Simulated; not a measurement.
The system is GdPd3.

```
Gd Pd
1.0
     4.08000    0.00000    0.00000
     0.00000    4.08000    0.00000
     0.00000    0.00000    4.08000
Gd Pd
1 3
Direct
  0.00000 0.00000 0.00000
  0.50000 0.50000 0.00000
  0.50000 0.00000 0.50000
  0.00000 0.50000 0.50000
```

Base run:

* Program: an electronic-structure code
* Functional: PBE
* Potentials or basis: built-in PAW
* Cutoff: 420 eV (not typed: the program's choice for these potentials)
* k mesh: 7 × 7 × 7
* Occupations: gaussian, width 0.012 eV
* Spin: collinear spin, ferromagnetic start
* Starting moments: [7.0, 0.0, 0.0, 0.0] μB

Its results: band gap on the k mesh none (metal or under the smearing width); pressure 6.8 GPa; net moment 7.06 μB per cell; site moments Gd +6.93; Pd +0.01 μB.

**Question.** The run is repeated on the same cell with these changes: functional from PBE to r2SCAN; cutoff from 420 eV (not typed: the program's choice for these potentials) to 500 eV (not typed: the program's choice for these potentials); occupations from gaussian, width 0.012 eV to fermi-dirac, width 0.05 eV. What comes out?

**Answer.** Band gap on the k mesh none (metal or under the smearing width); pressure 3.5 GPa; net moment 7.06 μB per cell; site moments Gd +7.01; Pd -0.02 μB.

Caveats: spin-orbit coupling is left out, which moves the levels of the heavy elements; without U or exact exchange the f levels are misplaced, which can shift volumes; the magnetic or orbital state may not be the lowest (some runs); the PAW data sets come from PBE, with cores solved anew for the run's functional, which leaves a small shift of forces and pressure (some runs).

Wall time of the runs with 4 atoms in the input: PBE single point, 4.2 s; r2SCAN band structure, 15 s. They ran on 2 threads of Intel Xeon 6975P-C (Granite Rapids). Launch command: `dft run input.yaml --threads 2 --pin off --max-ram 5632MiB --backend cpu --events-out ev --progress --plain --runs-dir out`. This isn't a like-for-like benchmark. The hosts were shared with other jobs. The program was a development build.
